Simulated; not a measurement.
The calculation used DFT PBE, scalar-relativistic, plane waves, PAW. Settings: cutoff 420 eV, Γ-centred meshes spaced at most about 0.3 Å⁻¹, and about 0.25 Å⁻¹ or finer for metals (2π included), Gaussian smearing. No spin polarisation.

Each guess is relaxed in cell and atoms at zero pressure, on a coarse mesh first where it starts far from rest and then on a converged one. The steps can't lower the symmetry of the start, but it can rise. Energies are static (0 K, no zero-point motion).

Two unrelaxed guesses for Sc₃InN:

A.

```
Sc In N
1.0
     4.18599    0.00000    0.00000
     0.00000    4.18599    0.00000
     0.00000    0.00000    5.29444
Sc In N
3 1 1
Direct
  0.50000 0.00000 0.95112
  0.00000 0.50000 0.95112
  0.00000 0.00000 0.44593
  0.50000 0.50000 0.76819
  0.00000 0.00000 0.07390
```

B.

```
Sc In N
1.0
     0.00000    4.36246    4.94513
     2.42521    0.00000    4.94513
     2.42521    4.36246    0.00000
Sc In N
3 1 1
Direct
  0.24039 0.75961 0.24039
  0.75961 0.24039 0.75961
  0.50000 0.50000 0.50000
  0.00000 0.00000 0.00000
  0.25000 0.25000 0.25000
```

Question: Do they relax into the same structure? If not, which is lower?

Answer: No. A ends lower, by 0.67 eV/atom. A: P4mm at 18.6 Å³/atom → Pm-3m (antiperovskite type) at 17.9 Å³/atom; B: F222 at 20.9 Å³/atom → I-4m2 at 23.5 Å³/atom. Counting In or Sc atoms around N (for each partner element, those within 1.25 times its shortest distance or 1.15 times the sum of covalent radii, where it is the nearest in units of that sum or under 1.3), the end of A has N 6 and the end of B has N 4. End of A. Conventional cell: a = 4.470 Å. Sc has 2 N at 2.23 Å, 4 In at 3.16 Å and 8 Sc at 3.16 Å; In has 12 Sc at 3.16 Å; N is surrounded by 6 Sc at 2.23 Å. End of B. Conventional cell: a = 3.947 Å, c = 15.067 Å. Around Sc on a site of symmetry 2mm lie 2 N at 2.13 Å, 1 In at 2.96 Å and 4 Sc at 3.22 Å; In has 4 Sc at 2.79 Å and 2 Sc at 2.96 Å; N is surrounded by 4 Sc at 2.13 Å; 1 more site not described.

Ends held by symmetry can be saddle points. A magnetic state wasn't ruled out in cells without spin, among them Pm-3m, I-4m2.
